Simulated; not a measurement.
The following input was run with an electronic-structure code.

```yaml
crystal:
  lattice:
    - [0.0, 3.0772447137, 3.0772447137]
    - [3.0772447137, 0.0, 3.0772447137]
    - [3.0772447137, 3.0772447137, 0.0]
  atoms:
    - { symbol: Zr, position: [0.5, 0.5, 0.5] }
    - { symbol: Br, position: [0.0, 0.0, 0.0] }
basis:
  ecutwfc: 420
kpoints:
  mp_grid: { grid: [12, 12, 12] }
hamiltonian:
  xc: pbe
scf:
  occupations: { method: gaussian, width: 0.1 }
output:
  forces: true
  stress: true
  eigenvalues: true
```

It can be run as
```bash
dft run input.yaml --threads 1 --pin off --backend cpu --events-out ev --progress --plain --runs-dir out  # memory cap (--max-ram) not shown
```

Theory: DFT PBE, scalar-relativistic, plane waves, PAW.

Abridged output:

```
Pseudopotentials: kind: paw
Pseudopotential: Zr, paw, valence charge 12, recommended cutoff 420 eV (normal)
Pseudopotential: Br, paw, valence charge 7, recommended cutoff 420 eV (normal)
Functional definition: PBE
Crystal: 2 atoms, lattice volume = 58.280 Å³
Basis set: ecut = 420 eV, 1139 PW (Γ), exchange–correlation on 60×60×60 points (8 copies of the dense FFT grid, shifted against one another)
Bands: 14, of which v1, the nominal top of the filled ones, is band 10 counted from 1 (9 counted from 0)
Symmetry: 48 space group operations
Space group: Fm-3m (ITA 225), of the structure as read, at distance tolerance 3.9e-5 Å
k-points: 72 of 1728
Initial density: superposition of atomic densities (neutral atoms: chi_scale 0, normalization atom), corrected by the library's trained network
Initial wavefunctions: pseudopotential atomic-orbital guess
Functional: x = pbe(κ = 0.804, μ = 0.21951497), c = pbe(β = 0.06672455)
SCF iter   1: F=—  HF=-6966.178509 eV  |F-HF|=—  |Δ(HF+E_count)|=         —  Δρ=3.29e-3  dr2=1.17e-2  ethr=1.77e-3  ⟨swp⟩=5.6  Hψ=12163  notcnv=0
automatic band count: the SCF goes on with 18 bands, as 14 were too few: the levels above may hold too much charge
SCF iter   2: F=—  HF=-6966.176311 eV  |F-HF|=—  |Δ(HF+E_count)|=   2.20e-3  Δρ=1.54e-3  dr2=1.59e-3  ethr=6.17e-5  ⟨swp⟩=1.2  Hψ=1955  notcnv=0
SCF iter   3: F=—  HF=-6966.176524 eV  |F-HF|=—  |Δ(HF+E_count)|=   2.13e-4  Δρ=5.11e-4  dr2=9.90e-5  ethr=8.36e-6  ⟨swp⟩=2.0  Hψ=1355  notcnv=0
SCF iter   4: F=—  HF=-6966.176588 eV  |F-HF|=—  |Δ(HF+E_count)|=   6.40e-5  Δρ=9.99e-5  dr2=4.87e-6  ethr=5.21e-7  ⟨swp⟩=2.4  Hψ=1633  notcnv=0
SCF iter   5: F=—  HF=-6966.176592 eV  |F-HF|=—  |Δ(HF+E_count)|=   3.67e-6  Δρ=2.06e-5  dr2=3.48e-7  ethr=2.56e-8  ⟨swp⟩=2.8  Hψ=1731  notcnv=0
SCF iter   6: F=-6966.176592 eV  HF=-6966.176592 eV  |F-HF|=1.00e-9  |Δ(HF+E_count)|=   1.50e-7  Δρ=5.87e-6  dr2=3.47e-8  ethr=5.26e-10  ⟨swp⟩=8.8  Hψ=6047  notcnv=0
SCF 1 converged in 6 iterations: F = -6966.176592 eV  dr2 = 3.47e-8
SCF converged after 6 iterations
Free energy (F): -6966.176592 eV
Harris-Foulkes:  -6966.176592 eV  (|F-HF|=1.00e-9)
Internal energy: -6966.159832 eV  (E = F + TS)
E sigma→0 (E₀):  -6966.168212 eV
Entropy (-TS):   -0.016761 eV (-8.380 meV/atom)
Fermi energy:    9.355434 eV
--- Per-component energies (eV) ---
  E_band       = -167.876368
  E_kinetic    = 459.501162
  E_local      = -1012.923015  (includes V_loc(G=0)·N_el)
  E_nonlocal   = 152.435591
  E_hartree    = 307.392380
  E_xc         = -421.726652
  E_vxc        = -288.902367  (∫ρ·V_xc dr)
  E_paw        = -5201.495080  (= ΣΔE_a)
  E_vpaw       = -92.768826  (= ΣTr[D̂ρ^β])
  E_aug_tail   = 0.000024  (compensation charges beyond the density's cutoff)
  E_ewald      = -1249.344242
  E_smearing   = -0.016761  (= −TS)
--- Forces (eV/Å), atoms counted from 1 ---
  atom   1  Zr     0.00000000     0.00000000     0.00000000
  atom   2  Br     0.00000000     0.00000000     0.00000000
--- Stress (GPa, compression-positive) ---
      -10.023126       0.000000       0.000000
        0.000000     -10.023126       0.000000
        0.000000       0.000000     -10.023126
  P = ⅓ Tr σ = -10.0231 GPa (-100.231 kbar)
--- Band table (eV; the first three rows and the last of 72) ---
  k-point 0: bands = ["-41.1028", "-19.0926", "-19.0926", "-19.0926", "-8.4396", "4.2034", "4.2034", "4.2034", "7.5399", "8.5771", "8.5771", "8.5771", "8.9376", "8.9376", "15.6321", "18.1830", "18.1830", "18.1830"]
  k-point 1: bands = ["-41.1027", "-19.0959", "-19.0929", "-19.0929", "-8.4213", "3.9704", "4.1323", "4.1323", "7.8211", "8.6249", "8.6501", "8.6501", "9.0821", "9.0821", "15.6986", "17.6085", "17.8608", "17.8608"]
  k-point 2: bands = ["-41.1023", "-19.1050", "-19.0937", "-19.0937", "-8.3710", "3.4599", "3.9540", "3.9540", "8.3485", "8.8502", "8.8502", "8.9012", "9.4850", "9.4850", "15.4409", "16.9811", "16.9811", "17.2290"]
  k-point 71: bands = ["-41.1001", "-19.1195", "-19.1195", "-19.1105", "-8.1795", "3.0912", "3.0912", "3.1061", "9.0411", "9.0411", "9.8540", "9.9600", "10.4055", "12.4271", "14.1065", "14.4098", "14.4098", "18.6723"]
```

The calculation finished and met its thresholds.

Spin polarisation was left out, and a magnetic state may lie lower.

Timing: the PBE single point behind this (2 atoms in its input) took 2.7 s (wall time) on one thread (processor not recorded). The program was a development build.
